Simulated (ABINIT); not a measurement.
# Ag2S: band structure with WC

Crystal: Ag2S.

```
Ag S
1.0
     0.00000    3.12399    3.12399
     3.12399    0.00000    3.12399
     3.12399    3.12399    0.00000
Ag S
2 1
Direct
  0.25000 0.25000 0.25000
  0.75000 0.75000 0.75000
  0.00000 0.00000 0.00000
```

The cell is a database's computed one.

| Item | Value |
| --- | --- |
| Program | ABINIT 10.8.3 (patched build) |
| Task | band structure |
| Functional | WC |
| Potentials or basis | JTH PAW PBE v2.0 |
| Cutoff | 544 eV |
| k mesh | 7 × 7 × 7 |
| Occupations | fermi-dirac, width 0.05 eV |
| Spin | no spin polarisation |
| Fine-grid cutoff | 1088.46 eV |
| Exchange and correlation inside the PAW spheres | full angular mesh (pawxcdev 0, this build's default; the released program takes 1) |

The pressure is -4.8 GPa and the band gap on the k mesh is none (metal or under the smearing width). The valence electrons inside the program's atomic spheres are Ag 9.71; S 3.49.

Levels at the corners of the path, in eV from the Fermi level:
```csv
point,band 11,band 12,band 13,band 14,band 15,band 16,band 17,band 18
Γ,-2.56,-1.36,-0.04,-0.04,-0.04,4.34,4.34,4.34
X,-2.59,-2.26,-2.26,-2.08,2.19,2.75,5.47,7.93
W,-3.24,-3.16,-2.03,-2.03,4.30,4.30,4.33,4.57
K,-3.20,-3.18,-2.01,-1.55,2.49,4.16,4.93,6.76
Γ,-2.56,-1.36,-0.04,-0.04,-0.04,4.34,4.34,4.34
L,-3.62,-3.24,-0.51,-0.51,0.55,4.80,5.52,5.52
U,-3.20,-3.18,-2.01,-1.55,2.49,4.16,4.93,6.76
W,-3.24,-3.16,-2.03,-2.03,4.30,4.30,4.33,4.57
L,-3.62,-3.24,-0.51,-0.51,0.55,4.80,5.52,5.52
K,-3.20,-3.18,-2.01,-1.55,2.49,4.16,4.93,6.76
```

Wall time 82 s on 1 thread of Arm Neoverse V1 (shared host), peak memory 0.17 GiB.

Caveat: the PAW data sets were made with another functional, which shifts forces and pressure a little.
